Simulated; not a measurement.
## NbRu: what symmetry allows forces and stress to be

```
Nb Ru
1.0
     3.05010    0.18000   -0.05022
     0.18000    3.05010   -0.05022
    -0.05658   -0.05658    3.44703
Nb Ru
1 1
Direct
  0.00653 0.00653 0.00341
  0.49347 0.49347 0.49659
```

All numbers below come from an electronic-structure code, DFT PBE, scalar-relativistic, plane waves, PAW.

Cutoff 420 eV; k points 12×12×10 on the computed 2-atom cell (Γ-centred); Gaussian smearing, width 0.10 eV; no spin polarisation.

This distorted cell has space group Cm, with 2 operations.

Task: Without a calculation: in which directions can each atom feel a force?

Result: A force must be left unchanged by every operation that keeps its atom in place, so it lies in the space that those operations leave fixed. Atoms that the group maps onto each other feel forces of one size.
```csv
atom,site symmetry,operations at the site,equivalent to atom,allowed force (Cartesian)
Nb1,m,2,1,"in the plane normal to (0.71, -0.71, 0.00)"
Ru2,m,2,2,"in the plane normal to (0.71, -0.71, 0.00)"
```

That leaves 4 independent force components of 6, tied by 2 conditions that the forces sum to zero, so 2 remain. A relaxation in this cell that keeps the symmetry moves the atoms in these directions alone.

Task: And the stress tensor?

Result: It must be invariant under the point group, which leaves 4 independent components: xx = yy, yz = xz.

Task: Do the computed values obey this?

Result: Yes. Forces (eV/Å):
```
Nb1 -0.155 -0.155 -0.115
Ru2  0.155  0.155  0.115
```

Stress (GPa, compression positive, xx yy zz yz xz xy): 1.49 1.49 2.49 1.44 1.44 -6.04. The program imposes the same operations on density, forces and stress, so this confirms the analysis and is no independent test of the calculation.

The PBE single point behind this (2 atoms in its input) took 22 s on one thread (processor not recorded). The command was `dft run input.yaml --threads 1 --pin off --max-ram 1331MiB --backend cpu --events-out ev --progress --plain --runs-dir out`. The program was a development build.
